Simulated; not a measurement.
Run this with the program through its Python package and show what comes out.

Script `bands_hgte.py`:
```python
'''Band structure of HgTe.'''

import warnings

import dft as az
import numpy as np

SETTINGS = {
    'xc': 'pbesol',
    'kmesh': (6, 6, 2),
    'occupations': 'fixed',
    'tolerance': 1e-10,
    'n_empty': 6,
}

warnings.simplefilter('ignore', az.DeckWarning)

cell = (
    az.Lattice.of((4.66293, 0.0, 0.0), (-2.33146, 4.03821, 0.0), (0.0, 0.0, 10.408))
    .atom('Hg', (0.68832, 0.68832, 0.0))
    .atom('Hg', (0.31168, 0.0, 2 / 3))
    .atom('Hg', (0.0, 0.31168, 1 / 3))
    .atom('Te', (0.51372, 0.51372, 0.5))
    .atom('Te', (0.48628, 0.0, 1 / 6))
    .atom('Te', (0.0, 0.48628, 5 / 6))
)

# vertices of the path, as fractions of the reciprocal vectors
path = [
    ('G', (0.0, 0.0, 0.0)),
    ('M', (0.5, 0.0, 0.0)),
    ('K', (0.33333, 0.33333, 0.0)),
    ('G', (0.0, 0.0, 0.0)),
    ('A', (0.0, 0.0, 0.5)),
    ('L', (0.5, 0.0, 0.5)),
    ('H', (0.33333, 0.33333, 0.5)),
    ('A', (0.0, 0.0, 0.5)),
]
model = (
    cell.calculation()
    .functional(SETTINGS['xc'])
    .pseudopotentials('paw')
    .basis(21 * az.Ha)
    .kpoints(*SETTINGS['kmesh'])
    .occupations(SETTINGS['occupations'])
    .scf(tolerance=SETTINGS['tolerance'])
    .band_structure([point for _, point in path], intervals=4)
    .scf(extra_bands=SETTINGS['n_empty'])
    .band_table()
)
with warnings.catch_warnings(record=True) as caught:
    warnings.simplefilter('always')
    res = model.run()
print('warnings raised:', sorted(w.category.__name__ for w in caught) or 'none')
r = res.report

energy = r['free_energy_ev']
print('F of the HgTe cell: {:.6f} eV = {:.6f} Ry = {:.6f} Ha'.format(energy, energy / 13.605693, energy / 27.211386))
print('Fermi level {:.4f} eV, {} k-points, {} symmetry operations'.format(r['fermi_energy_ev'], r['n_kpoints'], r['n_symmetry_ops']))

gap = None if 'band_edges_ev' not in r else r['band_edges_ev'][1] - r['band_edges_ev'][0]
print('gap on the k mesh:', 'withheld (metal, or smearing too wide to tell)' if gap is None else f'{gap:.3f} eV')
print('lowest empty less highest filled band, by band count:', round(r['gap_by_band_count_ev'], 3), 'eV')

fermi = r['fermi_energy_ev']
print('levels less the Fermi level (eV) at the first k-points (first spin channel where there are two)')
for k, levels in list(zip(r['kpoints_frac'], r['eigenvalues_ev']))[:6]:
    print('k = ({:.3f}, {:.3f}, {:.3f})'.format(*k))
    print('   ', ' '.join(f'{e - fermi:.3f}' for e in levels))

bands = res.band_structure()
fermi = bands.fermi_energy_ev
print(f'zero of the bands: {fermi:.3f} eV, the Fermi level found on the SCF mesh')
for spin, channel in enumerate(bands.channels):
    print('channel', spin, '- computed levels within 4 eV of the Fermi level')
    for i, (label, _) in enumerate(path):
        levels = channel.eigenvalues_ev[i * 4] - fermi
        print(f'  {label:3s}', ' '.join(f'{e:7.3f}' for e in levels if abs(e) < 4))
```

```console
$ python bands_hgte.py
warnings raised: none
F of the HgTe cell: -61709.089993 eV = -4535.534500 Ry = -2267.767250 Ha
Fermi level 8.9020 eV, 14 k-points, 6 symmetry operations
gap on the k mesh: 0.649 eV
lowest empty less highest filled band, by band count: 0.649 eV
levels less the Fermi level (eV) at the first k-points (first spin channel where there are two)
k = (0.000, 0.000, 0.000)
    -114.816 -114.816 -114.816 -63.301 -63.301 -63.301 -63.162 -63.162 -63.162 -63.153 -63.153 -63.153 -36.576 -36.576 -36.575 -36.571 -36.570 -36.570 -36.476 -36.476 -36.476 -36.435 -36.434 -36.434 -36.419 -36.419 -36.419 -11.888 -11.038 -11.038 -7.250 -7.250 -6.988 -6.948 -6.948 -6.805 -6.730 -6.722 -6.722 -6.530 -6.530 -6.494 -6.465 -6.465 -6.436 -4.510 -4.510 -1.874 -1.653 -1.245 -1.245 -0.190 -0.171 -0.171 0.649 2.138 2.138 3.047 3.047 3.831
k = (0.000, 0.000, -0.500)
    -114.816 -114.816 -114.816 -63.301 -63.301 -63.301 -63.162 -63.162 -63.162 -63.153 -63.153 -63.153 -36.576 -36.575 -36.575 -36.571 -36.571 -36.570 -36.476 -36.476 -36.476 -36.435 -36.435 -36.434 -36.419 -36.419 -36.419 -11.647 -11.647 -10.610 -7.603 -7.055 -7.055 -6.916 -6.809 -6.809 -6.798 -6.715 -6.715 -6.522 -6.522 -6.500 -6.496 -6.434 -6.434 -4.934 -3.204 -3.204 -1.305 -1.266 -1.266 -0.259 -0.259 0.000 1.453 1.453 2.039 2.642 3.995 3.995
k = (0.000, 0.167, 0.000)
    -114.816 -114.816 -114.816 -63.301 -63.301 -63.301 -63.162 -63.162 -63.162 -63.153 -63.153 -63.153 -36.576 -36.576 -36.574 -36.571 -36.570 -36.570 -36.476 -36.476 -36.476 -36.435 -36.434 -36.434 -36.419 -36.419 -36.418 -11.762 -11.020 -10.985 -7.279 -7.264 -6.960 -6.907 -6.848 -6.793 -6.724 -6.708 -6.699 -6.547 -6.524 -6.492 -6.452 -6.432 -6.430 -4.523 -4.391 -3.043 -2.056 -1.401 -1.225 -0.992 -0.520 -0.191 1.149 2.022 2.298 2.911 3.549 4.215
k = (0.000, 0.167, -0.500)
    -114.816 -114.816 -114.816 -63.301 -63.301 -63.301 -63.162 -63.162 -63.162 -63.153 -63.153 -63.153 -36.576 -36.575 -36.575 -36.571 -36.571 -36.570 -36.476 -36.476 -36.476 -36.435 -36.434 -36.434 -36.419 -36.419 -36.418 -11.553 -11.532 -10.644 -7.572 -7.029 -6.950 -6.892 -6.825 -6.796 -6.783 -6.703 -6.688 -6.545 -6.517 -6.490 -6.469 -6.428 -6.419 -4.814 -3.776 -3.444 -1.784 -1.577 -1.255 -0.925 -0.505 -0.364 1.500 1.823 2.206 2.999 3.638 4.171
k = (0.000, 0.333, 0.000)
    -114.816 -114.816 -114.816 -63.301 -63.301 -63.301 -63.162 -63.162 -63.162 -63.153 -63.153 -63.153 -36.576 -36.576 -36.574 -36.571 -36.570 -36.570 -36.476 -36.476 -36.476 -36.435 -36.434 -36.434 -36.419 -36.419 -36.418 -11.463 -11.009 -10.875 -7.273 -7.236 -6.959 -6.850 -6.799 -6.783 -6.677 -6.673 -6.646 -6.526 -6.499 -6.433 -6.423 -6.394 -6.316 -4.803 -4.460 -3.823 -2.640 -2.202 -1.800 -1.510 -0.886 -0.614 1.209 1.795 1.987 2.721 4.282 4.335
k = (0.000, 0.333, -0.500)
    -114.816 -114.816 -114.816 -63.301 -63.301 -63.301 -63.162 -63.162 -63.162 -63.153 -63.153 -63.153 -36.576 -36.575 -36.575 -36.571 -36.570 -36.570 -36.476 -36.476 -36.476 -36.435 -36.434 -36.434 -36.419 -36.419 -36.418 -11.351 -11.260 -10.726 -7.524 -6.989 -6.876 -6.862 -6.802 -6.753 -6.716 -6.665 -6.641 -6.523 -6.500 -6.485 -6.434 -6.411 -6.285 -4.746 -4.489 -3.987 -2.798 -1.932 -1.778 -1.308 -0.885 -0.730 1.069 1.544 2.299 2.620 3.826 4.656
zero of the bands: 8.902 eV, the Fermi level found on the SCF mesh
channel 0 - computed levels within 4 eV of the Fermi level
  G    -1.874  -1.653  -1.245  -1.245  -0.190  -0.171  -0.171   0.649   2.138   2.138   3.047   3.047   3.831
  M    -3.649  -3.366  -2.350  -2.024  -1.313  -1.043  -0.862   0.705   1.563   1.761   2.559
  K    -3.374  -2.691  -2.691  -1.341  -0.968  -0.968   0.882   1.547   1.547
  G    -1.874  -1.653  -1.245  -1.245  -0.190  -0.171  -0.171   0.649   2.138   2.138   3.047   3.047   3.831
  A    -3.204  -3.204  -1.305  -1.266  -1.266  -0.259  -0.259   0.000   1.453   1.453   2.039   2.642   3.995   3.995
  L    -3.949  -2.932  -2.322  -2.026  -1.921  -1.043  -0.767   1.012   1.577   2.297   2.641   3.660   3.866
  H    -2.646  -2.646  -2.247  -2.247  -2.024  -0.923   1.732   2.194   2.194   3.795   3.908   3.908
  A    -3.204  -3.204  -1.305  -1.266  -1.266  -0.259  -0.259   0.000   1.453   1.453   2.039   2.642   3.995   3.995
```

Notes:
- Total energies depend on the potentials; only differences at equal settings carry meaning. A total without «per atom» is that of the cell as typed.
- Spin-orbit coupling, left out here, can change this gap by several tenths of an eV, and inverted bands can meet off the mesh.
- The computed bands are complete only to about 3.8 eV above the Fermi level.
- The Fermi level of a run with fixed occupations marks the highest occupied state on its mesh, not mid-gap.
- The zero of the levels is a convention of the potentials, so an absolute Fermi energy is no work function.
- This cell is a computed structure, which may not be the phase found in nature.
- Gaps and levels are Kohn-Sham values on a finite set of k-points, without spin-orbit coupling.
- Timing: 29 s on 1 thread of Intel(R) Xeon(R) Processor @ 2.30GHz, with other jobs on the host, peak memory 0.79 GiB.
